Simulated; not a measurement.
A first try at cell relaxations under several functionals of PbO2, space group Fm-3m, using the program through its Python package.

Script `lattice_pbo2.py`:
```python
"""Relaxed cell of PbO2 under several functionals."""

import logging
import sys
import warnings

import dft as az
import numpy as np

logging.basicConfig(stream=sys.stdout, format="%(name)s: %(message)s")
log = logging.getLogger("calc")
log.setLevel(logging.INFO)

def edges_and_angles(cell):
    cell = np.asarray(cell)
    a, b, c = np.linalg.norm(cell, axis=1)
    cosines = cell[1] @ cell[2] / (b * c), cell[0] @ cell[2] / (a * c), cell[0] @ cell[1] / (a * b)
    return (a, b, c, *np.degrees(np.arccos(cosines)))


def main() -> None:
    warnings.simplefilter("ignore", az.DeckWarning)

    vectors = np.array([
        [0.0, 2.57, 2.57],
        [2.57, 0.0, 2.57],
        [2.57, 2.57, 0.0],
    ])
    system = (
        az.Lattice.of(vectors)
        .atom("Pb", (0.0, 0.0, 0.0))
        .atom("O", (0.25, 0.25, 0.25))
        .atom("O", (0.75, 0.75, 0.75))
    )

    setup = (
        system.calculation()
        .basis(16 * az.Ha)
        .kpoints(mesh=(6, 6, 6), shift=0.5)  # the mesh must be finer for metals
        .occupations("Fixed")  # whole-number filling, right only where there is a gap
        .mixing("broyden")
        .scf(max_iterations=60, algorithm="density_mixing")
        .relax(cell=True, force_tolerance=0.1, max_steps=100, density_extrapolation="none")
    )

    levels = [("lda", "none"), ("blyp", "d3bj"), ("pbesol", "none")]
    log.info("level            a       b       c    alpha   beta  gamma  V/atom  steps")
    for name, dispersion in levels:
        seen = []
        run = setup.functional(name, dispersion=dispersion).session().plan()
        out = run.execute(on_event=lambda e: seen.append(e) if e["event"] == "relax_step" else None)
        cell = out.lattice.cell_ang
        label = name if dispersion == "none" else f"{name}+{dispersion}"
        print("{:13s} {:7.4f} {:7.4f} {:7.4f} {:6.2f} {:6.2f} {:6.2f}".format(label, *edges_and_angles(cell)), f"{abs(np.linalg.det(cell)) / len(out.lattice.sites):7.3f} {len(seen):5d}")


if __name__ == "__main__":
    main()
```

Output of `python lattice_pbo2.py`:
```text
calc: level            a       b       c    alpha   beta  gamma  V/atom  steps
RunWarning: iter 1: σ=0 fill of 13 bands saw a band overlap (occupied 12.1076 eV > unoccupied 11.9053 eV) — on an unconverged iterate often a transient of an unconverged empty band; one that stands [...]
RunWarning: the bands overlap at the fill by count (13 filled at each k-point of a channel): the highest filled level, 10.506210 eV at k-index 24, stands 0.3805 eV over the lowest empty one, [...]
lda            3.7314  3.7314  3.7314  59.92  59.92  59.92  12.224     9
blyp+d3bj      3.8356  3.8356  3.8356  59.48  59.48  59.48  13.143    13
pbesol         3.7738  3.7738  3.7738  59.74  59.74  59.74  12.593    10
```
(Warnings from the package without file and line, shortened, repeats left out.)

The script ran to its end, but the result can't be trusted. Why?

The fault: fixed occupations, though the bands overlap at this level of theory. The correction:

```diff
--- before
+++ after
@@ -39,3 +39,3 @@
         .kpoints(mesh=(6, 6, 6), shift=0.5)  # the mesh must be finer for metals
-        .occupations("Fixed")  # whole-number filling, right only where there is a gap
+        .occupations("fermi_dirac", width=0.1)  # fractional filling near the Fermi level
         .mixing("broyden")
```

The mended script runs so:

```console
$ python lattice_pbo2.py
calc: level            a       b       c    alpha   beta  gamma  V/atom  steps
lda            3.7310  3.7310  3.7310  59.99  59.99  59.99  12.240     7
blyp+d3bj      3.8231  3.8231  3.8231  60.00  60.00  60.00  13.172     7
pbesol         3.7688  3.7688  3.7688  59.99  59.99  59.99  12.615     8
```

Caveats:
- The settings weren't tested for convergence.
- BLYP and dispersion corrections can be off by several per cent in the lattices of metals, and by several GPa in the pressure at a fixed cell.
- The mesh is modest for a metal, so energies can be off by several to tens of meV an atom and pressures by half a GPa or more; differences at equal mesh fare better.
- The mesh has less symmetry than the crystal, which the program warned of.
- Edges and angles are those of the cell as typed, here a primitive one, not of the conventional cell.
- Spin-orbit coupling, which matters for elements this heavy, is left out.
- The starting cell is as deposited in a crystallographic database; the results hold for this polymorph, which needn't be the stable one.
- The script silences the warnings on its input, which a real study should read.
- Run time: 22 s on 1 thread of Arm Neoverse V2 (shared host), peak memory 0.4 GiB.
